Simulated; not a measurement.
A run of the program:

File input.yaml:

```yaml
crystal:
  lattice:
    - [3.0, 0.0, 0.0]
    - [0.0, 3.0, 0.0]
    - [0.0, 0.0, 3.38]
  atoms:
    - { symbol: Ru, position: [0.5, 0.5, 0.5] }
    - { symbol: Nb, position: [0.0, 0.0, 0.0] }
kpoints:
  mp_grid: { grid: [9, 9, 8] }
scf:
  occupations: { method: fermi_dirac, width: 0.05 }
hamiltonian:
  xc: pbesol
  pseudopotentials: { kind: all_electron, lapw: { basis_error: 0.001 } }
output:
  forces: true
  stress: true
relax:
  f_tol: 0.02
  max_steps: 60
  cell: {}
```

Potentials or basis: all-electron LAPW, scalar-relativistic.

Launch:

```sh
$ dft run input.yaml --threads 1 --pin off --max-ram 3072MiB --backend cpu --events-out ev --progress --plain --runs-dir out
```

Hardware: 1 thread of AMD EPYC 9R45 96-Core Processor (Zen 5) (shared host).

How long does it take, and how much memory?

Run time: 36 s on 1 thread of AMD EPYC 9R45 96-Core Processor (Zen 5), with other jobs on the host, peak memory 0.49 GiB. Counts: scf iterations 36, plane waves 305, k points 75, bands 35, ion steps 6.
